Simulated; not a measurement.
Input and command of a calculation (plane waves; scalar-relativistic PAW potentials unless the input names others):

```yaml
crystal:
  lattice:
    - [3.5102660774, 0.0, 0.0]
    - [-1.7551330387, 3.039979597, 0.0]
    - [0.0, 0.0, 16.8202295676]
  atoms:
    - { symbol: Te, position: [0.3333333333, 0.6666666667, 0.8915712735] }
    - { symbol: Te, position: [0.3333333333, 0.6666666667, 0.1084287265] }
    - { symbol: W, position: [0.0, 0.0, 0.0] }
basis:
  ecutwfc: 420
kpoints:
  mp_grid: { grid: [9, 9, 2] }
hamiltonian:
  xc: PBE-sol
  dispersion: d3bj
scf:
  occupations: { method: gaussian, width: 0.02 }
  max_iter: 80
output:
  forces: true
  eigenvalues: true
  stress: true
```

```bash
dft run input.yaml --threads 1 --pin off --max-ram 2560MiB --backend cpu --events-out ev --progress --plain --runs-dir out
```

Problem. Will this input run?

Solution. The program refuses it, because of an unknown functional (hamiltonian.xc: "pbe" → "PBE-sol"; the functional meant is spelt pbesol). With the sound run's settings it is accepted.

Abridged log:
```
Error: YAML parse error: error: line 15 column 7: hamiltonian.xc: unknown variant `PBE-sol`, expected one of `lda`, `lda-pw`, `pw92`, `pbe`, `pbesol`, `rpbe`, `revpbe`, `blyp`, `pbe0`, `revpbe0`, `b3lyp`, `b3lyp5`, `hse06`, `wpbeh`, `hiss`, `lc_wpbe`, `cam_b3lyp`, `hf`, `r2scan`, `r2scanh`, `r2scan0`, `r2scan50`
  --> <input>:15:7
   |
13 |   mp_grid: { grid: [9, 9, 2] }
14 | hamiltonian:
15 |   xc: PBE-sol
   |       ^ hamiltonian.xc: unknown variant `PBE-sol`, expected one of `lda`, `lda-pw`, `pw92`, `pbe`, `pbesol`, `rpbe`, `revpbe`, `blyp`, `pbe0`, `revpbe0`, `b3lyp`, `b3lyp5`, `hse06`, `wpbeh`, `hiss`, `lc_wpbe`, `cam_b3lyp`, `hf`, `r2scan`, `r2scanh`, `r2scan0`, `r2scan50`
16 |   dispersion: d3bj
17 | scf:
   |
```